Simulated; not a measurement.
# CuCl2 (I4/mmm): further runs, part 2 of 2

Earlier steps stand in the parts before.

**5. Relaxation of cell and atoms, r2SCAN+U**

input.yaml

```yaml
crystal:
  lattice:
    - [-2.254859, 2.254859, 6.859903]
    - [2.254859, -2.254859, 6.859903]
    - [2.254859, 2.254859, -6.859903]
  atoms:
    - { symbol: Cu, position: [0.0, 0.0, 0.0] }
    - { symbol: Cl, position: [0.0, 0.5, 0.5] }
    - { symbol: Cl, position: [0.5, 0.0, 0.5] }
hamiltonian:
  xc: r2scan
  pseudopotentials: { kind: paw }
  hubbard: { sites: [{ species: Cu, l: d, u_eff: 8.0 }] }
kpoints:
  mp_grid: { grid: [8, 8, 8] }
scf:
  occupations: { method: fermi_dirac, width: 0.05 }
output:
  forces: true
  stress: true
  eigenvalues: true
relax:
  f_tol: 0.01
  max_steps: 40
  cell: { stress_tol: 0.05 }
```

Potentials or basis: built-in PAW.

Started as:

```
$ dft run input.yaml --threads 2 --pin off --max-ram 5632MiB --backend cpu --events-out ev --progress --plain --runs-dir out
```

Standard output:

```text
Warning: RAYON_NUM_THREADS=2 ignored (pool sized by the plan → 2); use --threads N
basis.fft_grid_basis auto: the FFT boxes are laid along the combinations [[1, 0, 1], [0, 1, 1], [0, 0, 1]] of the cell's own vectors, 4.510, 4.510 and 7.565 Å long. The dense box has 36×36×60 points. Along the cell's own vectors, as sized, it would have 60×60×60, 2.78 times as many. Of the 16 symmetry operations that the crystal satisfies within crystal.symmetry.tolerance (time reversal apart; of a slab, those that keep its plane) the dense box along the cell's own vectors carries 16, and the one as laid loses 12 of those. basis.fft_grid_basis: typed keeps the cell's own vectors: state it where this run's energies or levels are differenced outside the engine with another run's, or held beside a run that keeps those vectors.
Cu: projections on atomic orbitals take those of the free atom [Ne] 3s2 3p6 3d10 4s1, of charge +0.00 (hamiltonian.pseudopotentials.projection_atoms); the dataset's partial waves leave at most 2.0e-6 of an orbital's norm unspanned inside its sphere
Cl: projections on atomic orbitals take those of the free atom [Ne] 3s2 3p5, of charge +0.00 (hamiltonian.pseudopotentials.projection_atoms); the dataset's partial waves leave at most 2.1e-7 of an orbital's norm unspanned inside its sphere
Engine: dft, aarch64-unknown-linux-gnu
Pseudopotentials: kind: paw
Pseudopotential: Cu, paw, valence charge 19, recommended cutoff 500 eV (meta_gga), Cu.paw
Pseudopotential: Cl, paw, valence charge 7, recommended cutoff 500 eV (meta_gga), Cl.paw
Functional definition: r2SCAN
  parameter k0 = 0.174
  parameter k1 = 0.065
  parameter a1 = 4.9479
  exchange = r2scan_x(k0 = k0, k1 = k1, a1 = a1)
  correlation = r2scan_c
Crystal: 3 atoms, lattice volume = 139.514 Å³
[... 97 lines left out ...]
  atom   3  Cl    -0.00000000     0.00000000     0.00000000
  max |Σ_I F_I| component: 2.28e-29 eV/Å
--- Stress (GPa, compression-positive) ---
        0.004101      -0.000000       0.000000
       -0.000000       0.004101       0.000000
        0.000000       0.000000      -0.010344
  P = ⅓ Tr σ = -0.0007 GPa (-0.007 kbar)
--- Band table (eV; the first three rows and the last of 59) ---
  k-point 0: bands = ["-116.1899", "-72.1591", "-72.1591", "-71.8613", "-17.5743", "-16.5573", "-6.9816", "-6.6425", "-6.6425", "-6.3094", "-6.0501", "-6.0501", "-5.3698", "-4.6590", "-3.3576", "-3.0337", "-3.0337", "1.8326", "4.2648", "6.4879", "7.3489"]
  k-point 1: bands = ["-116.1899", "-72.1592", "-72.1592", "-71.8613", "-17.4746", "-16.5971", "-7.1071", "-6.7389", "-6.7050", "-6.6881", "-6.6265", "-5.8216", "-4.5695", "-4.4664", "-3.4225", "-3.3517", "-2.8141", "2.4501", "4.5425", "6.0516", "7.7828"]
  k-point 2: bands = ["-116.1899", "-72.1592", "-72.1592", "-71.8613", "-17.2174", "-16.6875", "-7.5968", "-7.2668", "-7.2311", "-6.8227", "-6.7956", "-5.6791", "-4.0073", "-3.9851", "-3.3883", "-3.3374", "-2.2005", "3.7963", "5.0653", "5.3965", "7.5224"]
  k-point 58: bands = ["-116.1899", "-72.1591", "-72.1591", "-71.8613", "-17.5739", "-16.5574", "-6.9816", "-6.6423", "-6.6423", "-6.3072", "-6.0504", "-6.0504", "-5.3696", "-4.6739", "-3.3552", "-3.0337", "-3.0337", "1.9222", "4.5644", "5.7559", "8.1433"]
Occupation matrices written to <dir>
--- Relaxed structure (3 steps of the walk, 3 accepted, 1 SCFs on fresh bases) ---
  F+E_penalty+E_count = -8798.36633678 eV   max|allowed force component| = 1.923e-29 eV/Å   (the final SCF, on the basis selected at the relaxed cell)
  cell:  # Å, volume = 140.3622 Å³
    - [-2.2629297955248333, 2.2629297955248333, 6.852485334930166]
    - [2.2629297955248333, -2.2629297955248333, 6.852485334930166]
    - [2.2629297955248333, 2.2629297955248333, -6.852485334930166]
  atoms:
    - { symbol: Cu, position: [-6.983463892300973e-38, -5.0947790229045855e-37, -5.793125412060208e-37] }
    - { symbol: Cl, position: [5.022423121620734e-36, 0.5, 0.5] }
    - { symbol: Cl, position: [0.5, 6.127580860621208e-36, 0.5] }
```

It took 57 s on 2 threads of Arm Neoverse V1, shared host; peak memory 0.95 GiB.

Results:

```yaml
Free_energy: -8798.3663 eV
Relaxed_volume: 46.79 Å³/atom
Relaxed_cell: a = 7.563 Å, b = 7.563 Å, c = 7.563 Å, α = 145.18°, β = 145.18°, γ = 50.07°
Space_group_after_relaxing_to_0.05_Å: I4/mmm (No. 139)
Energy_gained_by_relaxing: 0.4 meV/atom
Ionic_steps: 4
Pressure_after_relaxing: 0.0 GPa
Band_gap_on_the_k_mesh: none (metal or under the smearing width)
```

Step by step:
```csv
step,energy change (eV),largest force (eV/Å),volume (Å³)
1,0.0000,0.0000,139.51
2,-0.0008,0.0000,139.94
3,-0.0010,0.0000,140.36
4,-0.0011,0.0000,140.36
```

Final structure:
```
Cu Cl
1.0
    -2.26293    2.26293    6.85249
     2.26293   -2.26293    6.85249
     2.26293    2.26293   -6.85249
Cu Cl
1 2
Cartesian
  0.0000 0.0000 0.0000
  2.2629 0.0000 0.0000
  0.0000 2.2629 0.0000
```

Levels at points of the mesh, in eV from the Fermi level:
| k point | band 14 | band 15 | band 16 | band 17 | band 18 | band 19 | band 20 | band 21 |
| --- | --- | --- | --- | --- | --- | --- | --- | --- |
| (0.00, 0.00, 0.00) | -2.19 | -0.88 | -0.56 | -0.56 | 4.31 | 6.74 | 8.96 | 9.82 |
| (0.00, 0.00, -0.50) | -0.84 | -0.84 | 0.31 | 1.79 | 6.31 | 9.24 | 9.33 | 9.42 |
| (0.00, -0.50, 0.00) | -1.53 | -1.09 | -0.88 | -0.82 | 7.42 | 7.48 | 9.03 | 9.09 |
| (-0.50, -0.50, -0.50) | -2.20 | -0.88 | -0.56 | -0.56 | 4.40 | 7.04 | 8.23 | 10.62 |

Eigenvalues of the final occupation matrices:
```tsv
site	spin	trace	eigenvalues
site 1	1	4.87	0.88 0.99 1.00 1.00 1.00
```

Caveat: the plane-wave basis is chosen anew once the cell has moved, so the energies of steps on either side of that aren't comparable; an odd number of electrons without spin polarisation forces a metal; a magnetic or distorted state may lie lower; the run has no spin polarisation; U without spin polarisation on a metal has little footing; the PAW data sets come from PBE, with cores solved anew for the run's functional, which leaves a small shift of forces and pressure.

**6. Overview**

```csv
U,gap on the mesh (eV),pressure (GPa),relaxed volume (Å³/atom)
Cu d U = 4 eV,none,0.0,46.45
Cu d U = 5 eV,none,0.0,46.50
Cu d U = 6 eV,none,0.0,46.56
Cu d U = 8 eV,none,0.0,46.79
```

Alike in all rows: task relaxation of cell and atoms; level r2SCAN+U; potentials or basis built-in PAW; no spin polarisation; cell relaxed; k mesh 8 × 8 × 8; cutoff (eV) 500; smearing fermi-dirac 0.05 eV.

Caveats: the plane-wave basis is chosen anew once the cell has moved, so the energies of steps on either side of that aren't comparable; an odd number of electrons without spin polarisation forces a metal; a magnetic or distorted state may lie lower; the run has no spin polarisation; U without spin polarisation on a metal has little footing; the PAW data sets come from PBE, with cores solved anew for the run's functional, which leaves a small shift of forces and pressure.

Absolute energies hang on the potentials; compare differences alone.
